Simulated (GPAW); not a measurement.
Crystal: HgS.

```xyz
2
Lattice="0.0000 2.7908 2.7908 2.7908 0.0000 2.7908 2.7908 2.7908 0.0000" Properties=species:S:1:pos:R:3 pbc="T T T"
Hg    0.0000    0.0000    0.0000
S     2.7908    2.7908    2.7908
```

Measurements of this composition are mostly on another form, of space group No. 152.

- Program: GPAW 26.7.0
- Task: relaxation of cell and atoms
- Functional: RPBE
- Potentials or basis: the program's PAW data sets (release 1.2.1) made for this functional
- Cutoff: 600 eV
- Basis: pw
- k mesh: 8 × 8 × 8
- Occupations: fermi-dirac, width 0.05 eV
- Spin: no spin polarisation

At the start: pressure 2.3 GPa; volume 21.74 Å³/atom.

Q: How do energy, volume and symmetry change on relaxing?

A: Over 8 steps the energy falls by 5.6 meV/atom and the volume is 22.56 Å³/atom (+3.8 %); space group Fm-3m (No. 225, to 0.05 Å).

Step by step:
```
step  energy change (eV)  largest force (eV/Å)  pressure (GPa)  volume (Å³)
   1              0.0000                0.0000            2.27        43.47
   2             -0.0027                0.0000            1.95        43.67
   3             -0.0067                0.0000            1.39        44.05
   4             -0.0100                0.0000            0.67        44.56
   5             -0.0112                0.0000           -0.08        45.14
   6             -0.0112                0.0000           -0.08        45.13
   7             -0.0112                0.0000           -0.07        45.13
   8             -0.0112                0.0000           -0.07        45.12
```

Final structure:
```
CELL_PARAMETERS angstrom
0.00000 2.82571 2.82571
2.82571 0.00000 2.82571
2.82571 2.82571 0.00000
ATOMIC_POSITIONS crystal
Hg 0.00000 0.00000 0.00000
S 0.50000 0.50000 0.50000
```

Caveat: the real-space grid changes only in steps as the cell moves.

The RPBE cell relaxation behind this (2 atoms in its input) took 2.8 min on one thread of Arm Neoverse N1. The host was shared, so the time is rough.
